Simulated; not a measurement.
## Rb2PdC2, settings compared

Run with:

```bash
dft run input.yaml --threads 1 --pin off --max-ram 2560MiB --backend cpu --events-out ev --progress --plain --runs-dir out
```

input.yaml:

```yaml
crystal:
  lattice:
    - [2.698436, 4.673827, 0.0]
    - [-2.698436, 4.673827, 0.0]
    - [0.0, 0.0, 5.32707]
  atoms:
    - { symbol: C, position: [0.0, 0.0, 0.3809] }
    - { symbol: C, position: [0.0, 0.0, 0.6191] }
    - { symbol: Rb, position: [0.3333, 0.3334, 0.2775] }
    - { symbol: Rb, position: [0.6667, 0.6666, 0.7225] }
    - { symbol: Pd, position: [0.0, 0.0, 0.0] }
  symmetry: { tolerance: 0.0003 }
kpoints:
  mp_grid: { grid: [4, 4, 4], shift: [0, 0, 0] }
magnetization:
  spin_polarized: false
scf:
  occupations: { method: fermi_dirac }
hamiltonian:
  pseudopotentials: { kind: paw }
  xc: pbe
basis:
  ecutwfc: 420
output:
  forces: true
  stress: true
  eigenvalues: true
```

Origin of the cell: a database entry, scaled a little.

The smearing width isn't typed, so it takes its default of 0.1 eV.

Output of this run (shortened):

```
Warning: the atoms were moved onto the symmetric positions of the space group found under crystal.symmetry.tolerance 3.0e-4 (fractional; no operation is sought that the atoms, as they stand i […]
Pseudopotentials: kind: paw
Pseudopotential: C, paw, valence charge 4, recommended cutoff 420 eV (normal), C.paw
Pseudopotential: Rb, paw, valence charge 9, recommended cutoff 420 eV (normal), Rb.paw
Pseudopotential: Pd, paw, valence charge 18, recommended cutoff 420 eV (normal), Pd.paw
Functional definition: PBE
  exchange = pbe_x(kappa = kappa, mu = beta*pi^2/3)
  correlation = pbe_c(beta = beta)
Crystal: 5 atoms, lattice volume = 134.370 Å³
Basis set: ecut = 420 eV, 2579 PW (Γ), exchange–correlation on 80×80×72 points (8 copies of the dense FFT grid, shifted against one another)
Bands: 27, of which v1, the nominal top of the filled ones, is band 22 counted from 1 (21 counted from 0)
Symmetry: 12 space group operations
[… 8 lines left out …]
Initial density: superposition of atomic densities (neutral atoms: chi_scale 0, normalization atom), corrected by the library's trained network
Functional: x = pbe(κ = 0.804, μ = 0.219515), c = pbe(β = 0.066725)
SCF iter   1: F=—  HF=-14009.282908 eV  Δρ=1.17e-3  dr2=6.62e-4
SCF iter   2: F=—  HF=-14009.286063 eV  Δρ=4.93e-4  dr2=1.45e-4
SCF iter   3: F=—  HF=-14009.286812 eV  Δρ=1.58e-4  dr2=3.80e-5
SCF iter   4: F=—  HF=-14009.286777 eV  Δρ=9.53e-5  dr2=1.26e-5
SCF iter   5: F=—  HF=-14009.286778 eV  Δρ=2.18e-5  dr2=1.53e-6
SCF iter   6: F=—  HF=-14009.286779 eV  Δρ=1.04e-5  dr2=3.19e-7
SCF iter   7: F=-14009.286780 eV  HF=-14009.286780 eV  Δρ=5.20e-6  dr2=6.53e-8
SCF 1 converged in 7 iterations: F = -14009.286780 eV  dr2 = 6.53e-8
SCF converged after 7 iterations
Free energy (F): -14009.286780 eV
Harris-Foulkes:  -14009.286780 eV  (|F-HF|=2.42e-8)
Internal energy: -14009.286597 eV  (E = F + TS)
E sigma→0 (E₀):  -14009.286688 eV
Entropy (-TS):   -0.000183 eV (-0.037 meV/atom)
Fermi energy:    6.170486 eV
--- Per-component energies (eV) ---
  E_band       = -530.510091
  E_kinetic    = 1074.546250
  E_local      = -4995.613787  (includes V_loc(G=0)·N_el)
  E_nonlocal   = 618.106455
  E_hartree    = 1896.200543
  E_xc         = -525.275365
  E_vxc        = -603.273731  (∫ρ·V_xc dr)
  E_paw        = -9184.252179  (= ΣΔE_a)
  E_vpaw       = -416.693092  (= ΣTr[D̂ρ^β])
  E_aug_tail   = 0.000226  (compensation charges beyond the density's cutoff)
  E_ewald      = -2892.998740
  E_smearing   = -0.000183  (= −TS)
  Σ components = -14009.286780   (vs F -14009.286780, Δ=0.00e0)
--- Forces (eV/Å), atoms counted from 1 ---
  atom   1  C      0.000000     0.000000    -0.208277
  atom   2  C     -0.000000    -0.000000     0.208277
  atom   3  Rb     0.000000    -0.000000     0.005358
  atom   4  Rb    -0.000000     0.000000    -0.005358
  atom   5  Pd     0.000000     0.000000     0.000000
  max |Σ_I F_I| component: 1.04e-17 eV/Å
--- Stress (GPa, compression-positive) ---
        0.518106       0.000000       0.000000
        0.000000       0.518106      -0.000000
        0.000000      -0.000000      -0.851143
  P = ⅓ Tr σ = 0.0617 GPa (0.617 kbar)
```

The same input was run again with these changes:

1. `basis.ecutrho_ratio` default → 8; `scf.eigensolver.kind` default → davidson; `basis.precision` default → f64
2. `basis.ecutwfc` 420 → "500 eV"; `scf.eigensolver.kind` default → davidson; `basis.precision` default → f64
3. `hamiltonian.pseudopotentials` { kind: paw } → { kind: paw, source: jth }; `hamiltonian.xc` pbe → lda; `basis.ecutrho_ratio` default → 12
4. `crystal.lattice` scaled; `scf.max_iter` default → 75

```
 run        end  SCF iterations  P (GPa)  max force component (eV/Å)  moment (μB)  ΔE(σ→0) (meV/atom)
base  converged               7     0.06                       0.208            –                   0
   1  converged               6     0.06                       0.208            –                0.00
   2  converged               6     0.06                       0.204            –               -1.64
   3  converged              10    -3.00                       0.138            –                   –
   4  converged              17    -1.09                       3.857            –                   –
```

Energies are compared only where functional, datasets, charge and starting cell are the same.

Not properties of the system: run 4 (a lattice typed in bohr).

Run 3: the cutoff lies below the datasets' advice.

The base run ran for 2.1 s on 1 thread of AMD EPYC 7R13 Processor (Zen 3) (shared host), peak memory 0.42 GiB, from the program's own first density.
